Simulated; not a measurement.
# YAu₂: strain energy, fitted

YAu₂, I4/mmm, a = 3.750 Å, c = 9.075 Å. The structure is a Materials Project entry; whether it is the stable form wasn't checked. The program: PBE, PAW, 420 eV, Γ-centred 10×10×4 mesh on 6 atoms, Gaussian smearing 0.10 eV; no spin polarisation. Series: uniaxial strain along c, with a, b and atoms relaxed; x is the strain in per cent. y is the free energy over the unstrained cell, V0 = 21.265 Å³/atom.

```
x (%) y (meV/atom)
 -4.5         23.04
 -3.0             ?
 -1.5          1.94
  0.0          0.00
  1.5          2.46
  3.0          8.39
  4.5         16.83
```

Question: Fit y = c2 x² + c3 x³ to the other rows, turn c2 into a modulus, and predict the missing energy.

Answer: Least squares on the rows shown. y = 0.98860 x² − 0.033287 x³. In eV per unit strain² c2 is 9.886; this is Young's modulus along the axis (E = ½ Y V0 ε²): 2 × 9.886 × 160.2 / (21.265) = 149 GPa. The unstrained cell keeps some stress along the strain, worth a slope of 0.21 meV/atom per %, which the form leaves out. With a term in x⁴ added, the coefficient of x² becomes 1.049, 6 % more, which shows how far this figure hangs on the form. At x = -3.0 the fit asked for gives 9.80 meV/atom. The run gave 9.27 meV/atom, so the fit is 0.53 meV/atom too high, within twice the rms miss on the fitted rows (0.30 meV/atom).

Spin–orbit coupling is left out, which can shift energies with elements as heavy as these.

Wall time of the runs with 6 atoms in the input, where recorded: PBE single point, 9.3 s; PBE cell relaxation (6 runs), 42 to 53 s each. They ran on one thread (processor not recorded). Each time covers all that its run computed. The program was a development build.
